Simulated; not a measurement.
Runs of the program on LaTe. It takes space group Fm-3m (No. 225, cubic). The conventional cell has a = 6.436 Å, b = 6.436 Å, c = 6.436 Å, α = 90.00°, β = 90.00°, γ = 90.00°. Around La (site symmetry m-3m) lie 6 Te at 3.22 Å. Around Te (site symmetry m-3m) lie 6 La at 3.22 Å.

```csv
level,cutoff (eV),gap on the mesh (eV),pressure (GPa),relaxed volume (Å³/atom)
BLYP,420,none,0.0,(a)
RPBE,420,none,0.0,(b)
revPBE,420,none,0.0,34.83
PBEsol,420,none,0.0,32.66
r2SCAN,500,none,0.0,34.26
LDA,420,none,0.0,31.94
PBE,420,none,0.0,34.18
```

Alike in all rows: task relaxation of cell and atoms; potentials or basis built-in PAW; no spin polarisation; cell relaxed; k mesh 7 × 7 × 7; smearing fermi-dirac 0.05 eV.

Fill in the values left out.

(a) 36.35; (b) 35.11.

Caveats: the plane-wave basis is chosen anew once the cell has moved, so the energies of steps on either side of that aren't comparable; the PAW data sets come from PBE, with cores solved anew for the run's functional, which leaves a small shift of forces and pressure (some runs); the magnetic or orbital state may not be the lowest (some runs).

A k mesh can miss the band edges, and the runs leave out spin-orbit coupling on La, Te.

A gap of «none» marks a metal or a gap under the smearing width.

Cost: 7 timed runs behind this (inputs of 2 atoms) took 3.5 to 12 s of wall time each (median 4.5 s), on 2 threads of Intel Xeon Platinum 8375C (Ice Lake). Of these: PBE cell relaxation, 3.5 s; LDA cell relaxation, 4 s; BLYP cell relaxation, 5 s; r2SCAN cell relaxation, 12 s. The times give a sense of scale, and aren't a controlled comparison. The hosts were shared with other jobs. The program was a development build.
